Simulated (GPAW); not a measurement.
## NbRu in GPAW: convergence with plane-wave cutoff (eV)

Input of the first run (plane-wave cutoff (eV) 200); the others differ in this setting and in those tied to it:

The input run.py:

```python
from ase import Atoms
from ase.dft.bandgap import bandgap
from ase.io import write
from ase.units import GPa
from gpaw import GPAW, PW

atoms = Atoms(['Ru', 'Nb'],
              cell=[[3.184, 0.0, 0.0],
                    [0.0, 3.184, 0.0],
                    [0.0, 0.0, 3.184]],
              scaled_positions=[[0.5, 0.5, 0.5],
                                [0.0, 0.0, 0.0]],
              pbc=True)

calc = GPAW(mode=PW(200),
            xc='MGGA_X_R2SCAN+MGGA_C_R2SCAN',
            kpts={'size': (8, 8, 8), 'gamma': True},
            occupations={'name': 'fermi-dirac', 'width': 0.05},
            nbands=28,
            convergence={'density': 1e-05, 'energy': 1e-05},
            maxiter=100,
            txt='gpaw.txt')
atoms.calc = calc
energy = atoms.get_potential_energy()
forces = atoms.get_forces()
stress = atoms.get_stress()
calc.write('gs.gpw')
write('result.traj', atoms)
print(f'Energy: {energy:.6f} eV')
print('Forces (eV/A):')
print(forces.round(4))
print('Stress (GPa):', (stress / GPa).round(3))
print('Fermi level:', round(calc.get_fermi_level(), 4), 'eV')
print(f'Gap: {bandgap(calc)[0]:.4f} eV, direct: {bandgap(calc, direct=True)[0]:.4f} eV')
```

Potentials or basis: GPAW PAW data sets (gpaw-data 1.2.1), pw.

The run is started by

```bash
$ OMP_NUM_THREADS=1 python run.py
```

Hardware: 1 thread of Arm Neoverse V2 (shared host).

```
plane-wave cutoff (eV)  energy less the tightest run, at zero smearing (meV/atom)  pressure (GPa)  SCF cycles  CPU time (s)  peak memory (GiB)
                   200                                                     733.90          -11.78          13            17                0.3
                   250                                                     463.49          -12.53          13            18               0.31
                   300                                                     255.35          -11.26          13            24               0.31
                   350                                                     123.78           -8.86          13            24               0.31
                   400                                                      54.71           -6.80          13            28               0.32
                   500                                                      11.60           -5.10          13            54               0.33
                   600                                                       2.96           -4.66          13            56               0.34
                   800                                                       0.44           -4.49          13            88               0.36
                  1000                                                       0.00           -4.47          13           110               0.38
```

Against the tightest run, the energy stays within 1 meV/atom from 800 on; the pressure stays within 0.1 GPa from 800 on. The tightest run that finished is the yardstick and may itself not be fully converged.

Caveat, for the tightest run too: the PAW data sets were made with another functional, which shifts forces and pressure a little.
